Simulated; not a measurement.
A plane-wave DFT run (scalar-relativistic PAW potentials unless the input names others): input and command.

```yaml
crystal:
  lattice:
    - [3.719422753, 0.0, 0.0]
    - [-1.8597113765, 3.2211145915, 0.0]
    - [0.0, 0.0, 6.5163455119]
  atoms:
    - { symbol: Cu, position: [0.6666666667, 0.3333333333, 0.8648339157] }
    - { symbol: Cu, position: [0.3333333333, 0.6666666667, 0.3648339157] }
    - { symbol: I, position: [0.6666666667, 0.3333333333, 0.5101660843] }
    - { symbol: I, position: [0.3333333333, 0.6666666667, 0.0101660843] }
basis:
  ecutwfc: 420
kpoints:
  mp_grid: { grid: [12, 12, 4] }
hamiltonian:
  xc: pbesol
scf:
  occupations: { method: gaussian, width: 0.02 }
  algorithm: density_mixing
output:
  forces: true
  eigenvalues: true
  stress: true
```

```bash
dft run input.yaml --threads 1 --pin off --max-ram 2560MiB --backend cpu --events-out ev --progress --plain --runs-dir out
```

Abridged log:
```
Basis set: ecut = 420 eV, 1545 PW (Γ), exchange–correlation on 50×50×90 points (8 copies of the dense FFT grid, shifted against one another)
Bands: 44, of which v1, the nominal top of the filled ones, is band 36 counted from 1 (35 counted from 0)
Symmetry: 12 space group operations
k-points: 57 of 576 (time reversal used)
SCF iter   1: F=—  HF=-28040.714854 eV  |F-HF|=—  |Δ(HF+E_count)|=         —  Δρ=1.36e-2  dr2=8.38e-2  ethr=1.77e-3  ⟨swp⟩=8.2  Hψ=11427  notcnv=0  defer=3
SCF iter   2: F=—  HF=-28040.709163 eV  |F-HF|=—  |Δ(HF+E_count)|=   5.69e-3  Δρ=9.37e-3  dr2=3.84e-2  ethr=1.16e-4  ⟨swp⟩=2.8  Hψ=5496  notcnv=0  defer=149
SCF iter   3: F=—  HF=-28040.695198 eV  |F-HF|=—  |Δ(HF+E_count)|=   1.40e-2  Δρ=2.05e-3  dr2=2.71e-3  ethr=5.33e-5  ⟨swp⟩=2.0  Hψ=4604  notcnv=0  defer=92
automatic band count: iteration 3 solves 43 bands in place of 44: the levels show a gap, and the empty bands left out lie too high to hold charge; the band table lists the bands solved (type scf.n_extra_bands for more)
SCF iter   4: F=—  HF=-28040.694715 eV  |F-HF|=—  |Δ(HF+E_count)|=   4.83e-4  Δρ=6.08e-4  dr2=1.63e-4  ethr=3.77e-6  ⟨swp⟩=2.0  Hψ=3683  notcnv=0  defer=92
SCF iter   5: F=—  HF=-28040.694748 eV  |F-HF|=—  |Δ(HF+E_count)|=   3.28e-5  Δρ=1.59e-4  dr2=2.80e-5  ethr=2.27e-7  ⟨swp⟩=2.2  Hψ=4027  notcnv=0  defer=92
SCF iter   6: F=—  HF=-28040.694752 eV  |F-HF|=—  |Δ(HF+E_count)|=   4.76e-6  Δρ=4.37e-5  dr2=1.26e-6  ethr=3.88e-8  ⟨swp⟩=2.0  Hψ=3497  notcnv=0  defer=92
SCF iter   7: F=—  HF=-28040.694752 eV  |F-HF|=—  |Δ(HF+E_count)|=   4.93e-8  Δρ=4.56e-5  dr2=9.97e-7  ethr=1.75e-9  ⟨swp⟩=2.0  Hψ=4175  notcnv=0  defer=92
SCF iter   8: F=-28040.694752 eV  HF=-28040.694752 eV  |F-HF|=7.97e-10  |Δ(HF+E_count)|=   1.38e-7  Δρ=8.21e-6  dr2=3.25e-8  ethr=1.39e-10  ⟨swp⟩=8.6  Hψ=12225  notcnv=0
SCF 1 converged in 8 iterations: F = -28040.694752 eV  dr2 = 3.25e-8
SCF converged after 8 iterations
Free energy (F): -28040.694752 eV
Harris-Foulkes:  -28040.694752 eV  (|F-HF|=7.97e-10)
Internal energy: -28040.694752 eV  (E = F + TS)
E sigma→0 (E₀):  -28040.694752 eV
Fermi energy:    15.114282 eV
--- Forces (eV/Å), atoms counted from 1 ---
  atom   1  Cu     0.00000000     0.00000000    -0.00572461
  atom   2  Cu     0.00000000     0.00000000    -0.00572461
  atom   3  I      0.00000000     0.00000000     0.00569678
  atom   4  I      0.00000000     0.00000000     0.00569678
--- Stress (GPa, compression-positive) ---
       30.018506       0.000000       0.000000
        0.000000      30.018506       0.000000
        0.000000       0.000000      29.956832
  P = ⅓ Tr σ = 29.9979 GPa (299.979 kbar)
```

Apart from outputs, empty bands and the relaxation, which only the reference makes, the input differs from a reference run on usual settings in scf.algorithm: not typed → "density_mixing". The reference, at the same geometry, ended its own course with pressure 30.00 GPa, largest force 0.006 eV/Å, gap on the mesh 1.48 eV. This run converged in 8 SCF iterations with an energy at zero smearing within 0.01 meV/atom of the reference's, pressure 30.00 GPa, largest force 0.006 eV/Å, gap on the mesh 1.48 eV.

Time: 13 s on 1 thread of AMD EPYC 7R43 64-Core Processor (Zen 3), with other jobs on the host, peak memory 0.45 GiB.